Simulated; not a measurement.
# Symmetry broken, then relaxed in SiO2

Method: DFT LDA, scalar-relativistic, plane waves, PAW. Cutoff 420 eV, Γ-centred 6×6×6 k-points, Gaussian smearing of 0.05 eV. No spin polarisation. Energies are free energies at this smearing, counted from the undisturbed cell; pressure is positive in compression.

Reference structure (relaxed at this level; this form isn't the usual structure):

```yaml
crystal:
  lattice:
    - [-2.46250, 2.46250, 3.64367]
    - [2.46250, -2.46250, 3.64367]
    - [2.46250, 2.46250, -3.64367]
  atoms:
    - { symbol: Si, position: [0.00000, 0.00000, 0.00000] }
    - { symbol: Si, position: [0.75000, 0.25000, 0.50000] }
    - { symbol: O, position: [0.97428, 0.62500, 0.84928] }
    - { symbol: O, position: [0.37500, 0.22428, 0.34928] }
    - { symbol: O, position: [0.77572, 0.12500, 0.15072] }
    - { symbol: O, position: [0.87500, 0.02572, 0.65072] }
```

The atoms are displaced (Å, in the unstrained cell):

```tsv
atom	ux	uy	uz
Si1	-0.075	-0.018	-0.207
Si2	0.061	-0.074	-0.084
O3	-0.038	-0.027	0.158
O4	0.011	0.183	-0.044
O5	-0.053	-0.022	0.254
O6	0.093	-0.042	-0.076
```

Cell and atoms are then relaxed.

Does the relaxation return to the undisturbed structure?

Yes (up to a choice of domain or origin): same space group and volume, and an energy 0.0 meV/atom from it. The disturbance itself cost 809.0 meV/atom. The final space group reads I-42d (tolerance 0.05 Å) and the volume changes by 0.07 %.

Final structure:

```yaml
crystal:
  lattice:
    - [-2.46293, 2.46329, 3.64076]
    - [2.46500, -2.46465, 3.64308]
    - [2.46294, 2.46465, -3.64168]
  atoms:
    - { symbol: Si, position: [0.99998, 0.99999, 0.99997] }
    - { symbol: Si, position: [0.75001, 0.25002, 0.50003] }
    - { symbol: O, position: [0.97391, 0.62502, 0.84854] }
    - { symbol: O, position: [0.37498, 0.22386, 0.34941] }
    - { symbol: O, position: [0.77557, 0.12464, 0.15059] }
    - { symbol: O, position: [0.87556, 0.02648, 0.65146] }
```

The relaxation, step by step (energy from the first step; small jumps at an unchanged geometry come where the plane waves are selected anew for the new cell):

```
step  ΔE (meV/atom) largest force component (eV/Å) pressure (GPa)
   1            0.0                          12.098           21.84
   2         -454.0                           7.722            7.54
   3         -804.9                           0.559            0.26
   4         -808.9                           0.017           -0.13
   5         -809.0                           0.003            0.06
   6         -808.9                           0.001            0.00
   7         -809.0                           0.001            0.00
```

Wall-clock times with 6 atoms in the input, where recorded: LDA single point (2 runs), 9.6 to 30 s each; LDA cell relaxation, 3.5 min. They ran on one thread of Intel Xeon Platinum 8259CL (Skylake/Cascade Lake). Launch command: `dft run input.yaml --threads 1 --pin off --max-ram 2560MiB --backend cpu --events-out ev --progress --plain --runs-dir out`. The times give a sense of scale, and aren't a controlled comparison. The hosts were shared with other jobs. The program was a development build.
